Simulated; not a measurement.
# CSO: squeezing one contact

An exercise on one series of results from a longer session: the logs are not shown, and one member is left open.

Method: DFT PBE, with the methods named in each step.

2 further runs of the same task are left out: 2 that didn't finish.

## The starting structure

Symmetry: R3m, No. 160, trigonal system. Conventional cell: a = 6.588 Å, b = 6.588 Å, c = 6.071 Å, α = 90.00°, β = 90.00°, γ = 120.00°. C (site symmetry 3m) has 1 O at 1.18 Å as nearest neighbours. S (site symmetry 3m) is surrounded by 1 C at 1.56 Å. O (site symmetry 3m) has 1 C at 1.18 Å as nearest neighbours.

Coordinates:

```
C S O
1.0
     3.29399    1.90179    2.02352
    -3.29399    1.90179    2.02352
     0.00000   -3.80357    2.02352
C S O
1 1 1
Direct
  0.79770 0.79770 0.79770
  0.54100 0.54100 0.54100
  0.99149 0.99149 0.99149
```

Atoms are numbered in the order of the input: C1, S2, O3.

Set-up of the first run:

Contents of input.yaml:

```yaml
crystal:
  lattice:
    - [3.2939890256, 1.9017854506, 2.0235195782]
    - [-3.2939890256, 1.9017854506, 2.0235195782]
    - [0.0, -3.8035709013, 2.0235195782]
  atoms:
    - { symbol: C, position: [0.797703, 0.797703, 0.797703] }
    - { symbol: S, position: [0.541004, 0.541004, 0.541004] }
    - { symbol: O, position: [0.991493, 0.991493, 0.991493] }
kpoints:
  mp_grid: { grid: [6, 6, 6] }
scf:
  occupations: { method: fermi_dirac, width: 0.03 }
hamiltonian:
  xc: pbe
  pseudopotentials: { kind: paw }
output:
  forces: true
  stress: true
  eigenvalues: true
  efg: { contact_densities: true }
  populations: true
```

Started as:

```bash
$ dft run input.yaml --threads 1 --pin off --max-ram 3072MiB --backend cpu --events-out ev --progress --plain --runs-dir out
```

Steps of the session up to this table: Shortest bond scaled by 1, PAW; Shortest bond scaled by 1.05, PAW; Shortest bond scaled by 0.95, PAW; Shortest bond scaled by 0.85, PAW; Shortest bond scaled by 0.75, PAW; Shortest bond scaled by 0.75, PAW (source dft).

One of the session's tables, all rows but one given; the rest of the session is left out.

```
             method  length (Å)  F from the given length (eV/cell)  force along the bond (eV/Å)  pressure (GPa)  gap on the k mesh (eV)  largest force (eV/Å)
                PAW       0.882                              7.991                       78.997           45.68                    4.45                80.099
                PAW       1.000                              2.010                       29.013           18.02                    4.99                29.867
                PAW       1.118                              0.135                        5.767            3.93                    4.97                 6.057
                PAW       1.176                                  ?                            ?               ?                       ?                     ?
                PAW       1.235                              0.190                       -5.407           -2.23                    4.87                 6.141
PAW (source dft)       0.882                                  –                       77.547           44.80                    4.44                78.641
```

**Question.** Estimate the row for PAW, 1.176.

As computed: F from the given length (eV/cell): 0.000; force along the bond (eV/Å): -0.799; pressure (GPa): 0.09; gap on the k mesh (eV): 4.92; largest force (eV/Å): 0.956.

Time and hardware: 6 timed runs behind this (inputs of 3 atoms) took 4.1 to 8.3 s of wall time each (median 4.2 s), on one thread of Arm Neoverse V2. The hosts were shared with other jobs. The program was a development build.
